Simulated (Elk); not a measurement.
Core levels of Yb

```yaml
crystal:
  lattice:
    - [3.87990, 0.00000, 0.00000]
    - [-1.93995, 3.36009, 0.00000]
    - [0.00000, 0.00000, 6.38590]
  atoms:
    - { symbol: Yb, position: [0.33333, 0.66667, 0.25000] }
    - { symbol: Yb, position: [0.66667, 0.33333, 0.75000] }
```

Atom numbers follow the list: Yb1, Yb2.

The cell comes from COD entry 1540221, which wasn't checked; take it as a given geometry.

Semilocal functionals without a Hubbard term describe localised f shells poorly; where the shell is localised, the real material differs.

Method: Elk 11.2.3 with local patches, DFT, PBE, all-electron APW+lo, Dirac cores, scalar-relativistic bands.

Sampling and basis: a Γ-centred 9×9×5 k mesh, Fermi–Dirac smearing of 0.0272 eV, R·Kmax = 8 on the mean sphere radius, lmax = 10, no spin polarisation; no run of a second program bears this one out, and levels, gaps and moments can depend on Elk's basis and start.

Levels are Kohn–Sham eigenvalues in eV below the Fermi level. Cores are solved by the Dirac equation on point nuclei, without Breit or QED terms; the bands are scalar-relativistic. These are initial-state values: measured binding energies are usually larger (except deep s levels of the heaviest atoms), while splittings and shifts carry over better.

Yb1 (sphere radius 2.80 bohr, 68.19 e inside): 1s 61166.9, 2s 10354.9, 2p1/2 9875.5, 2p3/2 8828.3, 3s 2332.2, 3p1/2 2120.9, 3p3/2 1898.60, 3d3/2 1539.50, 3d5/2 1490.94, 4s 456.88, 4p1/2 371.40, 4p3/2 321.07, 4d3/2 180.63, 4d5/2 171.46

Q: What are the spin–orbit splittings of the core shells of Yb1?

A: 2p 1047.2 eV, 3p 222.3 eV, 3d 48.6 eV, 4p 50.3 eV, 4d 9.2 eV.

Shifts from these values (positive: deeper below the Fermi level) under changes of the run:

```
               change  Yb1 1s (eV)  Yb1 4d5/2 (eV)
    functional revPBE        +1.64           +0.02
volume scaled by 1.03        -0.01           -0.02
volume scaled by 0.97        +0.01           +0.02
      functional AM05       -50.40           -0.32
```

Run times: 5 timed runs behind this (inputs of 2 atoms) took 48 to 92 s of wall time each (median 70 s), on one thread of Arm Neoverse V1 (where recorded). Some hosts were shared with other jobs.
